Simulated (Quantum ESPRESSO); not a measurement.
# GaAs (Pmm2) in Quantum ESPRESSO: reference runs

Reference runs on GaAs: the cell as given.

Everything below comes from runs of Quantum ESPRESSO 7.5. Logs are shortened: lines on timing, memory, paths and dates and some standing lists are left out, and cuts for length are marked.

**1. The structure**

Symmetry: Pmm2, No. 25, orthorhombic system. Conventional cell: a = 2.675 Å, b = 5.269 Å, c = 2.822 Å, α = 90.00°, β = 90.00°, γ = 90.00°. As (site symmetry mm2) is surrounded by 4 As at 2.68 to 2.82 Å and 2 Ga at 2.82 Å. Ga (site symmetry mm2) is surrounded by 4 Ga at 2.68 to 2.82 Å and 2 As at 2.82 Å.

Measurements of this composition are mostly on another form, of space group No. 216.

**2. Single point, PBE**

Input file pw.in:

```
&CONTROL
  calculation = 'scf'
  prefix = 'pwscf'
  outdir = './tmp'
  pseudo_dir = './pseudo'
  tprnfor = .true.
  tstress = .true.
  disk_io = 'low'
/
&SYSTEM
  ibrav = 0
  celldm(1) = 8
  nat = 2
  ntyp = 2
  ecutwfc = 70
  ecutrho = 560
  nbnd = 15
  occupations = 'smearing'
  smearing = 'fd'
  degauss = 0.00367493
/
&ELECTRONS
  conv_thr = 4d-10
  electron_maxstep = 120
  mixing_beta = 0.5
/
ATOMIC_SPECIES
As    74.9216 As.pbe-n-rrkjus_psl.0.2.UPF
Ga    69.7230 Ga.pbe-dn-kjpaw_psl.1.0.0.UPF
CELL_PARAMETERS alat
  0.6318920545150   0.0000000000000   0.0000000000000
  0.0000000000000   1.2447337799676   0.0000000000000
  0.0000000000000   0.0000000000000   0.6666245120383
ATOMIC_POSITIONS crystal
As     0.0000000000    0.0000000000    0.0006130000
Ga     0.0000000000    0.5000000000    0.6493870000
K_POINTS automatic
10 5 9 0 0 0
```

Input file pp_density.in:

```
&INPUTPP
  prefix = 'pwscf'
  outdir = './tmp'
  filplot = 'density.dat'
  plot_num = 0
/
&PLOT
  nfile = 1
  filepp(1) = 'density.dat'
  iflag = 3
  output_format = 6
  fileout = 'density.cube'
/
```

Input file pp_potential.in:

```
&INPUTPP
  prefix = 'pwscf'
  outdir = './tmp'
  filplot = 'potential.dat'
  plot_num = 11
/
&PLOT
  nfile = 1
  filepp(1) = 'potential.dat'
  iflag = 3
  output_format = 6
  fileout = 'potential.cube'
/
```

Potentials or basis: SSSP 1.3 efficiency PBE.

On the command line:

```sh
OMP_NUM_THREADS=1 mpirun -n 2 pw.x -nk 2 -in pw.in > pw.out
OMP_NUM_THREADS=1 mpirun -n 1 pp.x -in pp_density.in > pp_density.out
OMP_NUM_THREADS=1 mpirun -n 1 pp.x -in pp_potential.in > pp_potential.out
```

pw.out:

```text
This program is part of the open-source Quantum ESPRESSO suite
     for quantum simulation of materials; please cite
         "P. Giannozzi et al., J. Phys.:Condens. Matter 21 395502 (2009);
         "P. Giannozzi et al., J. Phys.:Condens. Matter 29 465901 (2017);
         "P. Giannozzi et al., J. Chem. Phys. 152 154105 (2020);
     in publications or presentations arising from this work. More details at

     file Ga.pbe-dn-kjpaw_psl.1.0.0.UPF: wavefunction(s)  4S renormalized
     Message from routine setup:
     using ibrav=0 with symmetry is DISCOURAGED, use correct ibrav instead
[... 6 lines left out ...]
     --------------------
     sticks:   dense  smooth     PW     G-vecs:    dense   smooth      PW
     Sum        2249    1123    343                60049    21255    3577

     Using Slab Decomposition

     bravais-lattice index     =            0
     lattice parameter (alat)  =       8.0000  a.u.
     unit-cell volume          =     268.4545 (a.u.)^3
     number of atoms/cell      =            2
     number of atomic types    =            2
     number of electrons       =        18.00
     number of Kohn-Sham states=           15
     kinetic-energy cutoff     =      70.0000  Ry
     charge density cutoff     =     560.0000  Ry
     scf convergence threshold =      4.0E-10
     mixing beta               =       0.5000
     number of iterations used =            8  plain     mixing
     Exchange-correlation= SLA  PW   PBX  PBC
                           (   1   4   3   4   0   0   0)

     celldm(1)=   8.000000  celldm(2)=   0.000000  celldm(3)=   0.000000
     celldm(4)=   0.000000  celldm(5)=   0.000000  celldm(6)=   0.000000

     crystal axes: (cart. coord. in units of alat)
               a(1) = (   0.631892   0.000000   0.000000 )
               a(2) = (   0.000000   1.244734   0.000000 )
               a(3) = (   0.000000   0.000000   0.666625 )

     reciprocal axes: (cart. coord. in units 2 pi/alat)
               b(1) = (  1.582549  0.000000  0.000000 )
               b(2) = (  0.000000  0.803385  0.000000 )
               b(3) = (  0.000000  0.000000  1.500095 )

     PseudoPot. # 1 for As read from file:
     As.pbe-n-rrkjus_psl.0.2.UPF
     Pseudo is Ultrasoft + core correction, Zval =  5.0
     Generated using "atomic" code by A. Dal Corso  v.5.0.99 svn rev. 10869
     Using radial grid of 1209 points,  4 beta functions with:
                l(1) =   0
                l(2) =   0
                l(3) =   1
                l(4) =   1
     Q(r) pseudized with 0 coefficients

     PseudoPot. # 2 for Ga read from file:
     Ga.pbe-dn-kjpaw_psl.1.0.0.UPF
     Pseudo is Projector augmented-wave + core cor, Zval = 13.0
     Generated using "atomic" code by A. Dal Corso  v.5.1
     Shape of augmentation charge: PSQ
     Using radial grid of 1205 points,  6 beta functions with:
                l(1) =   0
                l(2) =   0
                l(3) =   1
                l(4) =   1
                l(5) =   2
                l(6) =   2
     Q(r) pseudized with 0 coefficients

     atomic species   valence    mass     pseudopotential
     As                5.00    74.92160     As( 1.00)
     Ga               13.00    69.72300     Ga( 1.00)

      4 Sym. Ops. (no inversion) found

   Cartesian axes

     site n.     atom                  positions (alat units)
         1        As     tau(   1) = (   0.0000000   0.0000000   0.0004086  )
         2        Ga     tau(   2) = (   0.0000000   0.6223669   0.4328973  )

     number of k points=    90  Fermi-Dirac smearing, width (Ry)=  0.0037
                       cart. coord. in units 2pi/alat
        k(    1) = (   0.0000000   0.0000000   0.0000000), wk =   0.0044444
        k(    2) = (   0.0000000   0.0000000   0.1666772), wk =   0.0088889
        k(    3) = (   0.0000000   0.0000000   0.3333544), wk =   0.0088889
        k(    4) = (   0.0000000   0.0000000   0.5000316), wk =   0.0088889
        k(    5) = (   0.0000000   0.0000000   0.6667088), wk =   0.0088889
        k(    6) = (   0.0000000   0.1606769   0.0000000), wk =   0.0088889
[... 82 lines left out ...]
        k(   89) = (  -0.7912744   0.3213539   0.5000316), wk =   0.0177778
        k(   90) = (  -0.7912744   0.3213539   0.6667088), wk =   0.0177778

     Dense  grid:    60049 G-vectors     FFT dimensions: (  40,  75,  45)

     Smooth grid:    21255 G-vectors     FFT dimensions: (  27,  54,  30)

     Initial potential from superposition of free atoms

     starting charge      17.9968, renormalised to      18.0000
     Starting wfcs are   13 randomized atomic wfcs +    2 random wfcs
     Checking if some PAW data can be deallocated...

     Self-consistent Calculation

     iteration #  1     ecut=    70.00 Ry     beta= 0.50
     Davidson diagonalization with overlap
     ethr =  1.00E-02,  avg # of iterations =  5.6

     Threshold (ethr) on eigenvalues was too large:
     Diagonalizing with lowered threshold

     Davidson diagonalization with overlap
     c_bands:  1 eigenvalues not converged
     c_bands:  1 eigenvalues not converged
     ethr =  4.36E-05,  avg # of iterations = 11.5

     total energy              =    -296.11153307 Ry
     estimated scf accuracy    <       0.00840098 Ry

     iteration #  2     ecut=    70.00 Ry     beta= 0.50
     Davidson diagonalization with overlap
     ethr =  4.67E-05,  avg # of iterations =  1.8

     total energy              =    -296.11231963 Ry
     estimated scf accuracy    <       0.00147209 Ry

     iteration #  3     ecut=    70.00 Ry     beta= 0.50
     Davidson diagonalization with overlap
     c_bands:  1 eigenvalues not converged
     ethr =  8.18E-06,  avg # of iterations =  6.4

     total energy              =    -296.11333009 Ry
     estimated scf accuracy    <       0.00201042 Ry

     iteration #  4     ecut=    70.00 Ry     beta= 0.50
     Davidson diagonalization with overlap
     ethr =  8.18E-06,  avg # of iterations =  1.3

     total energy              =    -296.11325989 Ry
     estimated scf accuracy    <       0.00104470 Ry

     iteration #  5     ecut=    70.00 Ry     beta= 0.50
     Davidson diagonalization with overlap
     ethr =  5.80E-06,  avg # of iterations =  4.1

     total energy              =    -296.11324177 Ry
     estimated scf accuracy    <       0.00112414 Ry

     iteration #  6     ecut=    70.00 Ry     beta= 0.50
     Davidson diagonalization with overlap
     ethr =  5.80E-06,  avg # of iterations =  1.1

     total energy              =    -296.11324429 Ry
     estimated scf accuracy    <       0.00015307 Ry

     iteration #  7     ecut=    70.00 Ry     beta= 0.50
     Davidson diagonalization with overlap
     c_bands:  1 eigenvalues not converged
     ethr =  8.50E-07,  avg # of iterations =  5.5

     total energy              =    -296.11335869 Ry
     estimated scf accuracy    <       0.00017622 Ry

     iteration #  8     ecut=    70.00 Ry     beta= 0.50
     Davidson diagonalization with overlap
     ethr =  8.50E-07,  avg # of iterations =  1.1

     total energy              =    -296.11335269 Ry
     estimated scf accuracy    <       0.00004841 Ry

     iteration #  9     ecut=    70.00 Ry     beta= 0.50
     Davidson diagonalization with overlap
     ethr =  2.69E-07,  avg # of iterations =  2.5

     total energy              =    -296.11335662 Ry
     estimated scf accuracy    <       0.00000490 Ry

     iteration # 10     ecut=    70.00 Ry     beta= 0.50
     Davidson diagonalization with overlap
     ethr =  2.72E-08,  avg # of iterations =  5.0

     total energy              =    -296.11336037 Ry
     estimated scf accuracy    <       0.00000028 Ry

     iteration # 11     ecut=    70.00 Ry     beta= 0.50
     Davidson diagonalization with overlap
     ethr =  1.53E-09,  avg # of iterations =  4.3

     total energy              =    -296.11336035 Ry
     estimated scf accuracy    <       0.00000054 Ry

     iteration # 12     ecut=    70.00 Ry     beta= 0.50
     Davidson diagonalization with overlap
     ethr =  1.53E-09,  avg # of iterations =  1.3

     total energy              =    -296.11336032 Ry
     estimated scf accuracy    <       0.00000012 Ry

     iteration # 13     ecut=    70.00 Ry     beta= 0.50
     Davidson diagonalization with overlap
     ethr =  6.77E-10,  avg # of iterations =  5.0

     total energy              =    -296.11336039 Ry
     estimated scf accuracy    <       0.00000006 Ry
[... 15 lines left out ...]
     iteration # 16     ecut=    70.00 Ry     beta= 0.50
     Davidson diagonalization with overlap
     ethr =  1.70E-11,  avg # of iterations =  5.2

     total energy              =    -296.11336038 Ry
     estimated scf accuracy    <          1.1E-09 Ry

     iteration # 17     ecut=    70.00 Ry     beta= 0.50
     Davidson diagonalization with overlap
     ethr =  6.17E-12,  avg # of iterations =  1.4

     total energy              =    -296.11336038 Ry
     estimated scf accuracy    <          1.1E-09 Ry

     iteration # 18     ecut=    70.00 Ry     beta= 0.50
     Davidson diagonalization with overlap
     ethr =  5.89E-12,  avg # of iterations =  1.1

     total energy              =    -296.11336038 Ry
     estimated scf accuracy    <          1.3E-09 Ry

     iteration # 19     ecut=    70.00 Ry     beta= 0.50
     Davidson diagonalization with overlap
     ethr =  5.89E-12,  avg # of iterations =  4.3

     total energy              =    -296.11336038 Ry
     estimated scf accuracy    <          1.6E-09 Ry

     iteration # 20     ecut=    70.00 Ry     beta= 0.50
     Davidson diagonalization with overlap
     ethr =  5.89E-12,  avg # of iterations =  1.1

     End of self-consistent calculation

          k = 0.0000 0.0000 0.0000 (  2653 PWs)   bands (ev):

    -6.5699  -6.4548  -6.2070  -6.1399  -6.0896  -5.1568   0.8467   3.0817
    12.4187  14.1985  15.5504  16.3437  18.5839  19.7285  20.2362

          k = 0.0000 0.0000 0.1667 (  2654 PWs)   bands (ev):

    -6.5536  -6.4269  -6.2268  -6.1386  -6.1010  -4.9530   1.0528   3.3132
    10.2936  14.3714  15.3168  15.6414  18.9945  20.3276  20.4481

          k = 0.0000 0.0000 0.3334 (  2644 PWs)   bands (ev):

    -6.5234  -6.3502  -6.2759  -6.1352  -6.1298  -4.3519   1.6554   3.9897
     7.2737  12.5771  14.0554  14.8566  19.3025  19.8141  21.0354

          k = 0.0000 0.0000 0.5000 (  2660 PWs)   bands (ev):

    -6.4997  -6.3301  -6.2581  -6.1623  -6.1314  -3.4240   2.4394   4.9114
     5.0409   9.6320  11.9143  15.5259  19.7342  20.7688  21.7881

          k = 0.0000 0.0000 0.6667 (  2658 PWs)   bands (ev):

    -6.4873  -6.3646  -6.1973  -6.1833  -6.1289  -2.4863   2.0518   4.9609
     6.1755   7.1845  10.0858  16.0740  20.7501  21.7621  22.2185

          k = 0.0000 0.1607 0.0000 (  2653 PWs)   bands (ev):

    -6.5684  -6.4406  -6.2081  -6.1400  -6.0896  -5.0861  -0.0487   4.5091
    12.4237  13.4939  14.2572  16.5044  18.5821  19.5462  19.8437

          k = 0.0000 0.1607 0.1667 (  2644 PWs)   bands (ev):

    -6.5519  -6.4151  -6.2299  -6.1387  -6.1010  -4.8785   0.1717   4.7170
    10.3568  13.4266  14.4276  15.4130  19.2159  19.8122  20.0660

          k = 0.0000 0.1607 0.3334 (  2651 PWs)   bands (ev):

    -6.5217  -6.3430  -6.2807  -6.1353  -6.1298  -4.2731   0.8281   5.2627
     7.4154  11.6676  14.0314  14.9049  17.9396  20.2662  20.6964

          k = 0.0000 0.1607 0.5000 (  2655 PWs)   bands (ev):

    -6.4986  -6.3375  -6.2515  -6.1622  -6.1315  -3.3482   1.8481   4.5154
     6.5307   8.9284  12.8600  15.5606  17.3388  21.2057  21.5754
[... 376 lines left out ...]
          k =-0.7913 0.1607 0.6667 (  2670 PWs)   bands (ev):

    -6.4321  -6.3281  -6.3245  -6.1899  -5.9647   1.1376   4.9165   5.5660
     7.6071   8.6366   9.9327  11.5471  12.6017  14.4453  14.7384

          k =-0.7913 0.3214 0.0000 (  2666 PWs)   bands (ev):

    -6.4150  -6.3588  -6.2537  -6.1871  -6.1001  -1.5468   2.8615   3.3293
     5.7277  10.4989  13.8756  14.9943  15.2916  18.2673  20.6519

          k =-0.7913 0.3214 0.1667 (  2660 PWs)   bands (ev):

    -6.3790  -6.3551  -6.2760  -6.2049  -6.0919  -1.3351   3.0474   3.5445
     5.9588  10.6590  13.0921  14.2580  15.4391  18.1955  18.5426

          k =-0.7913 0.3214 0.3334 (  2662 PWs)   bands (ev):

    -6.3460  -6.3314  -6.2948  -6.2487  -6.0644  -0.7154   3.5770   4.1948
     6.6252  10.1911  11.2082  14.4517  15.4460  15.7137  16.8047

          k =-0.7913 0.3214 0.5000 (  2650 PWs)   bands (ev):

    -6.3927  -6.3356  -6.2971  -6.2195  -6.0130   0.2416   4.3356   5.2803
     7.6197   7.6310  11.0560  13.1822  13.6716  15.2565  15.7241

          k =-0.7913 0.3214 0.6667 (  2654 PWs)   bands (ev):

    -6.4318  -6.3289  -6.3278  -6.1856  -5.9644   1.2312   4.9964   5.7647
     6.7240   8.5779   9.2589  12.2679  13.4542  13.5492  16.1429

     the Fermi energy is     8.5226 ev

!    total energy              =    -296.11336038 Ry
     estimated scf accuracy    <          1.6E-10 Ry
     smearing contrib. (-TS)   =      -0.00057018 Ry
     internal energy E=F+TS    =    -296.11279020 Ry

     The total energy is F=E-TS. E is the sum of the following terms:
     one-electron contribution =    -116.46901806 Ry
     hartree contribution      =      74.51261647 Ry
     xc contribution           =     -47.28464078 Ry
     ewald contribution        =     -95.75050322 Ry
     one-center paw contrib.   =    -111.12124462 Ry

     convergence has been achieved in  20 iterations

     Forces acting on atoms (cartesian axes, Ry/au):

     atom    1 type  1   force =     0.00000000    0.00000000   -0.00237209
     atom    2 type  2   force =     0.00000000    0.00000000    0.00237209

     Total force =     0.003355     Total SCF correction =     0.000000

     Computing stress (Cartesian axis) and pressure

          total   stress  (Ry/bohr**3)                   (kbar)     P=       -0.74
  -0.00009539   0.00000000   0.00000000          -14.03        0.00        0.00
   0.00000000   0.00004233   0.00000000            0.00        6.23        0.00
   0.00000000   0.00000000   0.00003798            0.00        0.00        5.59

=------------------------------------------------------------------------------=
   JOB DONE.
=------------------------------------------------------------------------------=
```

It took 60 s on 2 MPI ranks of Intel Xeon Platinum 8488C (Sapphire Rapids), shared host; peak memory 0.4 GiB.

What came out:

* Free energy: -4028.8275 eV
* Pressure: -0.1 GPa
* Largest force: 0.061 eV/Å
* Band gap on the k mesh: none (metal or under the smearing width)

Forces on the atoms (eV/Å):
```
As   0.000  0.000 -0.061
Ga   0.000  0.000  0.061
```

Stress tensor (GPa, compression positive):
```
-1.40  0.00  0.00
 0.00  0.62  0.00
 0.00  0.00  0.56
```
